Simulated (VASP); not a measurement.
Set up this calculation in VASP 6.6.1, as the native input.

```
Task                   : single point
Functional             : r2SCAN
Potentials or basis    : VASP PAW PBE potentials, release 64 (Hf_pv, Be)
Cutoff                 : 520 eV
k mesh                 : 8 × 8 × 8
Occupations            : fermi-dirac, width 0.05 eV
Spin                   : no spin polarisation
Further INCAR settings : ALGO = Normal; EDIFF = 1e-06; NBANDS = 14
```

The structure of HfBe2 lies in POSCAR:

```
HfBe2
1.0
    3.7795013321      0.0000000000      0.0000000000
   -1.8897506660      3.2731441672      0.0000000000
    0.0000000000      0.0000000000      3.1699582000
Hf Be
1 2
Direct
    0.0000000000      0.0000000000      0.0000000000
    0.6666666667      0.3333333333      0.5000000000
    0.3333333333      0.6666666667      0.5000000000
```

The cell comes from a database or a generator and needn't be the stable form of this composition.

The input as run:

INCAR

```
SYSTEM = HfBe2
PREC = Accurate ; ENCUT = 520
EDIFF = 1E-6 ; ISMEAR = -1
SIGMA = 0.05 ; LREAL = .FALSE.
LASPH = .TRUE. ; NELM = 80
ALGO = Normal ; ISIF = 2
LWAVE = .FALSE. ; LCHARG = .FALSE.
METAGGA = R2SCAN ; LMIXTAU = .TRUE.
NBANDS = 14
```

KPOINTS

```
Automatic mesh
0
G
  8 8 8
  0 0 0
```

Potentials or basis: VASP PAW PBE potentials, release 64 (Hf_pv, Be).

Command:

```sh
$ cat potpaw_PBE.64/Hf_pv/POTCAR potpaw_PBE.64/Be/POTCAR > POTCAR
$ mpirun -np 1 vasp_std > vasp.out
```

It gave:

| Property | Result |
| --- | --- |
| Pressure | -0.3 GPa |
| Band gap on the k mesh | none (metal or under the smearing width) |

Caveat: the PAW data sets were made with another functional, which shifts forces and pressure a little.

Wall time 2.3 min on 1 thread of AMD EPYC 7R43 64-Core Processor (Zen 3) (shared host), peak memory 0.14 GiB.
